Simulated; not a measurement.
Bands of GdCu

```
Gd Cu
1.0
     3.50200    0.00000    0.00000
     0.00000    3.50200    0.00000
     0.00000    0.00000    3.50200
Gd Cu
1 1
Direct
  0.50000 0.50000 0.50000
  0.00000 0.00000 0.00000
```

Atoms are numbered in the order listed.

The cell is COD entry 2310294, as deposited and not checked against the literature; nothing was relaxed.

Semilocal functionals without a Hubbard term describe localised f shells poorly; where the shell is localised, the real material differs.

Other magnetic orders may lie lower; this is the state that the run reached.

No spin–orbit coupling, which matters for the heavy atoms here.

Theory: DFT, PBE, all-electron LAPW, scalar-relativistic.

Numerical set-up: a Γ-centred 9×9×9 k mesh, Fermi–Dirac smearing of 0.08 eV, basis error target 1 meV/atom, spin-polarised from start moments Gd1 7 μB, ending with a cell moment of 7.09 μB.

Points in fractions of the reciprocal vectors of this cell: Γ (0, 0, 0), X (0, 0.5, 0), M (0.5, 0.5, 0), R (0.5, 0.5, 0.5). The path joins them by straight lines in the order Γ–X–M–Γ–R–X–R–M; legs that retrace an earlier one aren't tabulated. Energies are in eV from the Fermi level.

(1) Metal or insulator at this level of theory?

(2) Tabulate bands 27 to 34 of the spin-up channel, counted from the lowest band of the run, along the path.

Results:

(1) No gap opens: metallic or semimetallic.

(2) 
```json
{"k (1/Å)": "0.00", "point": "Γ", "band 27": "-2.83", "band 28": "-2.83", "band 29": "-2.83", "band 30": "0.19", "band 31": "0.19", "band 32": "4.79", "band 33": "4.79", "band 34": "4.79"}
{"k (1/Å)": "0.22", "point": "", "band 27": "-2.83", "band 28": "-2.83", "band 29": "-2.80", "band 30": "0.17", "band 31": "0.23", "band 32": "3.81", "band 33": "3.81", "band 34": "4.79"}
{"k (1/Å)": "0.45", "point": "", "band 27": "-2.82", "band 28": "-2.82", "band 29": "-2.75", "band 30": "-0.03", "band 31": "0.11", "band 32": "2.63", "band 33": "2.63", "band 34": "4.79"}
{"k (1/Å)": "0.67", "point": "", "band 27": "-2.81", "band 28": "-2.81", "band 29": "-2.70", "band 30": "-1.08", "band 31": "0.04", "band 32": "1.84", "band 33": "1.84", "band 34": "4.79"}
{"k (1/Å)": "0.90", "point": "X", "band 27": "-2.81", "band 28": "-2.81", "band 29": "-2.68", "band 30": "-1.96", "band 31": "0.01", "band 32": "1.56", "band 33": "1.56", "band 34": "4.79"}
{"k (1/Å)": "1.12", "point": "", "band 27": "-2.85", "band 28": "-2.75", "band 29": "-2.48", "band 30": "-2.04", "band 31": "0.29", "band 32": "1.49", "band 33": "1.77", "band 34": "4.49"}
{"k (1/Å)": "1.35", "point": "", "band 27": "-2.91", "band 28": "-2.85", "band 29": "-2.16", "band 30": "-1.55", "band 31": "0.93", "band 32": "1.30", "band 33": "2.33", "band 34": "3.90"}
{"k (1/Å)": "1.57", "point": "", "band 27": "-3.06", "band 28": "-2.63", "band 29": "-2.17", "band 30": "-0.35", "band 31": "1.06", "band 32": "1.34", "band 33": "2.96", "band 34": "3.43"}
{"k (1/Å)": "1.79", "point": "M", "band 27": "-3.11", "band 28": "-2.55", "band 29": "-2.12", "band 30": "0.65", "band 31": "0.94", "band 32": "0.94", "band 33": "3.27", "band 34": "3.27"}
{"k (1/Å)": "2.11", "point": "", "band 27": "-2.97", "band 28": "-2.69", "band 29": "-2.34", "band 30": "-0.51", "band 31": "0.86", "band 32": "1.52", "band 33": "2.89", "band 34": "3.43"}
{"k (1/Å)": "2.43", "point": "", "band 27": "-2.95", "band 28": "-2.80", "band 29": "-2.76", "band 30": "-0.19", "band 31": "0.58", "band 32": "1.40", "band 33": "2.68", "band 34": "3.90"}
{"k (1/Å)": "2.75", "point": "", "band 27": "-2.86", "band 28": "-2.83", "band 29": "-2.76", "band 30": "0.19", "band 31": "0.30", "band 32": "2.91", "band 33": "3.50", "band 34": "4.50"}
{"k (1/Å)": "3.06", "point": "Γ", "band 27": "-2.83", "band 28": "-2.83", "band 29": "-2.83", "band 30": "0.19", "band 31": "0.19", "band 32": "4.79", "band 33": "4.79", "band 34": "4.79"}
{"k (1/Å)": "3.45", "point": "", "band 27": "-2.86", "band 28": "-2.86", "band 29": "-2.74", "band 30": "0.31", "band 31": "0.31", "band 32": "2.48", "band 33": "3.49", "band 34": "3.49"}
{"k (1/Å)": "3.84", "point": "", "band 27": "-2.98", "band 28": "-2.97", "band 29": "-2.97", "band 30": "0.32", "band 31": "0.32", "band 32": "1.73", "band 33": "2.35", "band 34": "2.35"}
{"k (1/Å)": "4.23", "point": "", "band 27": "-2.76", "band 28": "-2.76", "band 29": "-2.52", "band 30": "-1.05", "band 31": "-1.05", "band 32": "3.38", "band 33": "4.00", "band 34": "4.00"}
{"k (1/Å)": "4.62", "point": "R", "band 27": "-2.54", "band 28": "-2.54", "band 29": "-1.88", "band 30": "-1.88", "band 31": "-1.88", "band 32": "1.65", "band 33": "6.43", "band 34": "6.43"}
{"k (1/Å)": "4.93", "point": "", "band 27": "-2.81", "band 28": "-2.72", "band 29": "-2.12", "band 30": "-1.38", "band 31": "-1.28", "band 32": "3.06", "band 33": "4.08", "band 34": "4.32"}
{"k (1/Å)": "5.25", "point": "", "band 27": "-2.98", "band 28": "-2.87", "band 29": "-2.17", "band 30": "-1.16", "band 31": "-0.18", "band 32": "2.01", "band 33": "3.01", "band 34": "4.12"}
{"k (1/Å)": "5.57", "point": "", "band 27": "-2.88", "band 28": "-2.80", "band 29": "-2.23", "band 30": "-2.08", "band 31": "0.56", "band 32": "0.98", "band 33": "2.40", "band 34": "4.10"}
{"k (1/Å)": "5.89", "point": "X", "band 27": "-2.81", "band 28": "-2.81", "band 29": "-2.68", "band 30": "-1.96", "band 31": "0.01", "band 32": "1.56", "band 33": "1.56", "band 34": "4.79"}
{"k (1/Å)": "7.15", "point": "R", "band 27": "-2.54", "band 28": "-2.54", "band 29": "-1.88", "band 30": "-1.88", "band 31": "-1.88", "band 32": "1.65", "band 33": "6.43", "band 34": "6.43"}
{"k (1/Å)": "7.38", "point": "", "band 27": "-2.87", "band 28": "-2.54", "band 29": "-1.97", "band 30": "-1.57", "band 31": "-1.57", "band 32": "2.41", "band 33": "4.29", "band 34": "6.38"}
{"k (1/Å)": "7.60", "point": "", "band 27": "-3.09", "band 28": "-2.55", "band 29": "-2.05", "band 30": "-0.79", "band 31": "-0.79", "band 32": "2.30", "band 33": "4.15", "band 34": "5.31"}
{"k (1/Å)": "7.83", "point": "", "band 27": "-3.11", "band 28": "-2.55", "band 29": "-2.10", "band 30": "0.25", "band 31": "0.25", "band 32": "1.06", "band 33": "4.04", "band 34": "4.04"}
{"k (1/Å)": "8.05", "point": "M", "band 27": "-3.11", "band 28": "-2.55", "band 29": "-2.12", "band 30": "0.65", "band 31": "0.94", "band 32": "0.94", "band 33": "3.27", "band 34": "3.27"}
```

Run time: the run behind this (2 atoms in its input) took 31 s (wall time) on one thread (processor not recorded). The program was a development build.
